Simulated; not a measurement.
# BaMn2Sb2 (I4/mmm): notebook, part 2 of 2

Earlier steps stand in the parts before.

## Step 4: Single point, PBEsol, collinear spin, antiferromagnetic start

input.yaml reads:

```yaml
crystal:
  lattice:
    - [-2.265153, 2.265153, 6.471912]
    - [2.265153, -2.265153, 6.471912]
    - [2.265153, 2.265153, -6.471912]
  atoms:
    - { symbol: Ba, position: [0.0, 0.0, 0.0] }
    - { symbol: Sb, position: [0.363767, 0.363767, 0.0] }
    - { symbol: Sb, position: [0.636233, 0.636233, 0.0] }
    - { symbol: Mn, position: [0.25, 0.75, 0.5], spin: 4.0 }
    - { symbol: Mn, position: [0.75, 0.25, 0.5], spin: -4.0 }
hamiltonian:
  xc: pbesol
  pseudopotentials: { kind: paw }
magnetization:
  spin_polarized: true
kpoints:
  mp_grid: { grid: [8, 8, 8] }
scf:
  occupations: { method: fermi_dirac, width: 0.05 }
output:
  forces: true
  stress: true
  eigenvalues: true
```

Potentials or basis: built-in PAW.

Launch:

```console
dft run input.yaml --threads 2 --pin off --max-ram 5632MiB --backend cpu --events-out ev --progress --plain --runs-dir out
```

Output:

```text
Warning: RAYON_NUM_THREADS=2 ignored (pool sized by the plan → 2); use --threads N
basis.fft_grid_basis auto: the FFT boxes are laid along the combinations [[1, 0, 1], [0, 1, 1], [0, 0, 1]] of the cell's own vectors, 4.530, 4.530 and 7.221 Å long. The dense box has 32×32×50 points. Along the cell's own vectors, as sized, it would have 50×50×50, 2.44 times as many. Of the 8 symmetry operations that the crystal satisfies within crystal.symmetry.tolerance (time reversal apart; of a slab, those that keep its plane) the dense box along the cell's own vectors carries 8, and the one as laid loses 6 of those. basis.fft_grid_basis: typed keeps the cell's own vectors: state it where this run's energies or levels are differenced outside the engine with another run's, or held beside a run that keeps those vectors.
Engine: dft, aarch64-unknown-linux-gnu
Pseudopotentials: kind: paw
Pseudopotential: Ba, paw, valence charge 10, recommended cutoff 420 eV (normal), Ba.paw
Pseudopotential: Sb, paw, valence charge 15, recommended cutoff 420 eV (normal), Sb.paw
Pseudopotential: Mn, paw, valence charge 15, recommended cutoff 420 eV (normal), Mn.paw
Functional definition: PBEsol
  exchange = pbesol_x
  correlation = pbesol_c
Crystal: 5 atoms, lattice volume = 132.827 Å³
Basis set: ecut = 420 eV, 2573 PW (Γ), FFT grids on a1+a3, a2+a3, a3, exchange–correlation on 64×64×100 points (8 copies of the dense FFT grid, shifted against one another)
Bands: 47, of which v1, the nominal top of the filled ones, is band 35 counted from 1 (34 counted from 0)
Symmetry: 8 space group operations
Space group: I-4m2 (ITA 119), of the structure as read, at distance tolerance 5.1e-5 Å
Magnetic group: BNS 139.538 (UNI 1198), of the structure as read, at distance tolerance 5.1e-5 Å
k-points: 59 of 512 (time reversal used)
Non-local potential: Ba, projectors of the file, l = 0: 3, l = 1: 2, l = 2: 2, l = 3: 2
Non-local potential: Sb, projectors of the file, l = 0: 2, l = 1: 2, l = 2: 2, l = 3: 2
Non-local potential: Mn, projectors of the file, l = 0: 3, l = 1: 2, l = 2: 3, l = 3: 1
PAW form: soft (Blöchl's): semilocal exchange-correlation on the pseudo side does not see the compensation charge
PAW frozen core: Ba, regenerated for the run's functional, and the local potential with it (the file was generated under x = pbe(κ = 0.804, μ = 0.2195149727645171), c = pbe(β = 0.06672455060314922))
PAW frozen core: Sb, regenerated for the run's functional, and the local potential with it (the file was generated under x = pbe(κ = 0.804, μ = 0.2195149727645171), c = pbe(β = 0.06672455060314922))
PAW frozen core: Mn, regenerated for the run's functional, and the local potential with it (the file was generated under x = pbe(κ = 0.804, μ = 0.2195149727645171), c = pbe(β = 0.06672455060314922))
PAW one-centre angular grid: Ba, 194 points (default); XC on 64 Gauss nodes
PAW one-centre angular grid: Sb, 590 points (default); XC on 64 Gauss nodes
PAW one-centre angular grid: Mn, 590 points (default); XC on 64 Gauss nodes
Initial density: superposition of atomic densities (chi_scale 0.1, normalization cell, long waves kept (reshape's long-wave potential 0.01 eV rms))
Starting moments: Σ|m| = 8 μB on 2 of 5 sites
Starting magnetic order: antiferromagnet; an inversion exchanges its spin sublattices: spin-degenerate at every k-point
Initial wavefunctions: pseudopotential atomic-orbital guess
Functional: x = pbesol(κ = 0.804, μ = 0.12345679012345678), c = pbesol(β = 0.046)
SCF iter   1: F=—  HF=-26417.613836 eV  |F-HF|=—  |Δ(HF+E_count)|=         —  Δρ=1.85e-2 (↑1.85e-2 ↓1.85e-2)  dr2=3.08e0  dr2_m=3.14e-2  M=-0.000 μB ∫|m|=8.217 μB  β_m=0.30  ethr=3.10e-3  ⟨swp⟩=8.8  Hψ=26399  notcnv=0  defer=57
[... 11 lines left out ...]
SCF iter  10: F=—  HF=-26417.940284 eV  |F-HF|=—  |Δ(HF+E_count)|=   6.53e-7  Δρ=1.45e-5 (↑1.27e-5 ↓1.45e-5)  dr2=1.27e-6  dr2_m=4.66e-8  M=0.000 μB ∫|m|=8.164 μB  β_m=0.81  ethr=3.98e-8  ⟨swp⟩=2.1  Hψ=9401  notcnv=0  defer=290
SCF iter  11: F=—  HF=-26417.940285 eV  |F-HF|=—  |Δ(HF+E_count)|=   1.75e-7  Δρ=6.42e-6 (↑6.41e-6 ↓6.42e-6)  dr2=3.75e-7  dr2_m=4.81e-9  M=0.000 μB ∫|m|=8.164 μB  β_m=0.90  ethr=1.81e-9  ⟨swp⟩=2.0  Hψ=7312  notcnv=0  defer=290
SCF iter  12: F=—  HF=-26417.940285 eV  |F-HF|=—  |Δ(HF+E_count)|=   5.27e-8  Δρ=3.81e-6 (↑3.81e-6 ↓3.20e-6)  dr2=9.53e-8  dr2_m=1.17e-9  M=-0.000 μB ∫|m|=8.164 μB  β_m=0.95  ethr=5.35e-10  ⟨swp⟩=1.9  Hψ=7672  notcnv=0  defer=290
SCF iter  13: F=-26417.940285 eV  HF=-26417.940285 eV  |F-HF|=5.43e-8  |Δ(HF+E_count)|=   1.50e-9  Δρ=3.39e-6 (↑2.76e-6 ↓3.39e-6)  dr2=5.78e-8  dr2_m=5.15e-10  M=0.000 μB ∫|m|=8.164 μB  ethr=1.36e-10  ⟨swp⟩=12.9  Hψ=30275  notcnv=0
SCF 1 converged in 13 iterations: F = -26417.940285 eV  dr2 = 5.78e-8
SCF converged after 13 iterations
Magnetization: 0.0000 μB (35.0000 up, 35.0000 down)
Absolute magnetization: 8.1725 μB (∫|ρ↑−ρ↓|, with the PAW one-centre terms)
Spin contamination: 4.0635 ħ² per cell (⟨S²⟩ above its minimum at these occupations)
Per-site moments (μB) at R_I (Å): [(-7.610051418963719e-7, 1.5083817653356155), (-2.2035112798485094e-6, 1.1144685909471637), (-2.2035112796359893e-6, 1.1144685909471637), (3.6533261552885885, 1.1144685909471637), (-3.6533182208021833, 1.1144685909471637)]
Free energy (F): -26417.940285 eV
Harris-Foulkes:  -26417.940285 eV  (|F-HF|=5.43e-8)
Internal energy: -26417.935700 eV  (E = F + TS)
E sigma→0 (E₀):  -26417.937992 eV
Entropy (-TS):   -0.004585 eV (-0.917 meV/atom)
Fermi energy:    10.598757 eV
--- Per-component energies (eV) ---
  E_band       = -949.159458
  E_kinetic    = 1189.403160
  E_local      = -9379.422582  (includes V_loc(G=0)·N_el)
  E_nonlocal   = 1289.408227
  E_hartree    = 4104.128479
  E_xc         = -664.424873
  E_vxc        = -614.990399  (∫ρ·V_xc dr)
  E_paw        = -16693.623582  (= ΣΔE_a)
  E_vpaw       = -1641.833591  (= ΣTr[D̂ρ^β])
  E_aug_tail   = -0.000025  (compensation charges beyond the density's cutoff)
  E_ewald      = -6264.558950
  E_core_change = 1.154448  (= ΣΔE_core)
  E_smearing   = -0.004585  (= −TS)
  E_closure    = 0.000000  (closes the sum)
  Σ components = -26417.940285   (vs F -26417.940285, Δ=0.00e0)
--- Forces (eV/Å), atoms counted from 1 ---
  atom   1  Ba    -0.00000000     0.00000000    -0.00000000
  atom   2  Sb    -0.00000000     0.00000000    -0.20120241
  atom   3  Sb     0.00000000     0.00000000     0.20120241
  atom   4  Mn    -0.00000000     0.00000000    -0.00000000
  atom   5  Mn     0.00000000     0.00000000     0.00000000
  max |Σ_I F_I| component: 4.86e-17 eV/Å
--- Stress (GPa, compression-positive) ---
       -3.600862       0.000000      -0.000000
        0.000000      -3.600862       0.000000
       -0.000000       0.000000      -1.112333
  P = ⅓ Tr σ = -2.7714 GPa (-27.714 kbar)
--- Band table (eV; the first three rows and the last of 118) ---
  k-point 0 ↑: bands = ["-70.3468", "-66.4855", "-39.2798", "-39.2005", "-39.2005", "-35.4440", "-35.4248", "-35.4248", "-17.8596", "-17.8596", "-17.8529", "-17.8498", "-17.8498", "-17.8404", "-17.8363", "-17.8248", "-17.8203", "-17.8175", "-17.5988", "-2.8748", "-2.7443", "-2.7443", "0.0504", "1.7832", "5.7981", "7.2668", "7.2668", "7.5595", "7.8536", "8.2129", "8.3998", "8.3998", "10.0839", "10.0839", "10.4339", "10.8473", "11.0117", "11.5893", "12.6212", "12.6212", "12.6952", "13.6055", "13.6623", "14.1832", "14.4201", "14.5582", "15.0461"]
  k-point 1 ↑: bands = ["-70.3468", "-66.4855", "-39.2798", "-39.2005", "-39.2005", "-35.4440", "-35.4249", "-35.4248", "-17.8618", "-17.8597", "-17.8527", "-17.8505", "-17.8497", "-17.8401", "-17.8357", "-17.8245", "-17.8206", "-17.8178", "-17.5928", "-2.8527", "-2.8154", "-2.7786", "0.2604", "1.7397", "5.9966", "7.0557", "7.2898", "7.5558", "7.6503", "8.0848", "8.3372", "8.4304", "9.5862", "9.6023", "10.5170", "11.1023", "11.1644", "11.6246", "12.0444", "12.8832", "13.3065", "13.4220", "14.0486", "14.1536", "14.5367", "14.9494", "15.1853"]
  k-point 2 ↑: bands = ["-70.3468", "-66.4855", "-39.2797", "-39.2006", "-39.2005", "-35.4439", "-35.4250", "-35.4249", "-17.8651", "-17.8598", "-17.8527", "-17.8511", "-17.8494", "-17.8392", "-17.8341", "-17.8239", "-17.8233", "-17.8185", "-17.5787", "-2.9276", "-2.8601", "-2.8051", "0.7037", "1.6811", "6.0759", "6.7121", "7.0010", "7.3683", "7.8951", "8.0292", "8.3092", "8.3150", "9.0006", "9.1350", "10.5895", "10.9832", "11.2941", "11.6562", "11.7644", "12.5608", "13.4063", "13.6486", "13.8369", "14.1156", "14.5638", "14.8922", "16.1078"]
  k-point 58 ↓: bands = ["-70.3469", "-66.4854", "-39.2799", "-39.2005", "-39.2005", "-35.4440", "-35.4247", "-35.4247", "-17.8608", "-17.8608", "-17.8533", "-17.8487", "-17.8487", "-17.8425", "-17.8344", "-17.8246", "-17.8197", "-17.8182", "-17.5984", "-2.9277", "-2.7445", "-2.7445", "0.6931", "0.9560", "6.6140", "7.2168", "7.2168", "7.3264", "7.8551", "8.4371", "8.4371", "8.9399", "9.3855", "10.1946", "10.1946", "10.6982", "10.7225", "11.5973", "12.1307", "12.8860", "12.8860", "13.4232", "14.1247", "14.1257", "14.6446", "14.9235", "14.9235"]
```

It took 73 s on 2 threads of Arm Neoverse V1, shared host; peak memory 0.8 GiB.

What came out:

```
Free energy            : -26417.9403 eV
Pressure               : -2.8 GPa
Largest force          : 0.201 eV/Å
Band gap on the k mesh : none (metal or under the smearing width)
Net moment             : 0.00 μB per cell
Absolute moment        : 8.17 μB per cell
Site moments           : Ba -0.00; Sb -0.00; Mn +3.65, -3.65 μB
```

Forces on the atoms (eV/Å):
```
Ba   0.000  0.000  0.000
Sb   0.000  0.000 -0.201
Sb   0.000  0.000  0.201
Mn   0.000  0.000  0.000
Mn   0.000  0.000  0.000
```

Stress tensor (GPa, compression positive):
```
-3.60  0.00  0.00
 0.00 -3.60  0.00
 0.00  0.00 -1.11
```

Levels at points of the mesh, in eV from the Fermi level:
Spin up:
| k point | band 31 | band 32 | band 33 | band 34 | band 35 | band 36 | band 37 | band 38 | band 39 | band 40 |
| --- | --- | --- | --- | --- | --- | --- | --- | --- | --- | --- |
| (0.00, 0.00, 0.00) | -2.20 | -2.20 | -0.51 | -0.51 | -0.16 | 0.25 | 0.41 | 0.99 | 2.02 | 2.02 |
| (0.00, 0.00, -0.50) | -2.53 | -2.51 | -1.90 | -1.81 | -0.87 | 0.09 | 0.68 | 0.75 | 0.88 | 1.31 |
| (0.00, -0.50, 0.00) | -2.41 | -1.79 | -1.47 | -1.03 | -0.46 | 0.39 | 0.77 | 1.01 | 1.44 | 1.71 |
| (-0.50, -0.50, -0.50) | -2.16 | -1.66 | -1.21 | -0.40 | -0.40 | 0.10 | 0.12 | 1.00 | 1.53 | 2.29 |
Spin down:
```tsv
k point	band 33	band 34	band 35	band 36	band 37	band 38
(0.00, 0.00, 0.00)	-0.51	-0.51	-0.16	0.25	0.41	0.99
(0.00, 0.00, -0.50)	-1.90	-1.81	-0.87	0.09	0.68	0.75
(0.00, -0.50, 0.00)	-1.47	-1.03	-0.46	0.39	0.77	1.01
(-0.50, -0.50, -0.50)	-1.21	-0.40	-0.40	0.10	0.12	1.00
```

Caveat: the PAW data sets come from PBE, with cores solved anew for the run's functional, which leaves a small shift of forces and pressure. Spin-orbit coupling is left out, which matters for the levels of Ba, Sb.

## Step 5: Comparison with measurements

Step 2. A measured gap of BaMn2Sb2 is 0.411 eV (from transport; “Structure-Property Relationship in Layered BaMn2Sb2 and Ba2Mn3Sb2O2”, 2019, arxiv:1901.01320); the calculated 0.00 eV misses it by -0.41 eV. Spin-orbit coupling on Ba, Sb is left out. The value is that of PBEsol on a finite k mesh, which can miss the band edges, without temperature or zero-point motion. Semilocal functionals fall short of measured gaps as a rule. The cell is a database's relaxed one, not the measured one, which moves gaps too.

Step 4. Measured gap of BaMn2Sb2: 0.411 eV (from transport; “Structure-Property Relationship in Layered BaMn2Sb2 and Ba2Mn3Sb2O2”, 2019, arxiv:1901.01320). This calculation gives 0.00 eV (-0.41 eV). Spin-orbit coupling on Ba, Sb is left out. The value is that of PBEsol on a finite k mesh, which can miss the band edges, without temperature or zero-point motion. Semilocal functionals fall short of measured gaps as a rule. The run's magnetic order (collinear spin, antiferromagnetic start) needn't be the measured crystal's. The cell is a database's relaxed one, not the measured one, which moves gaps too.
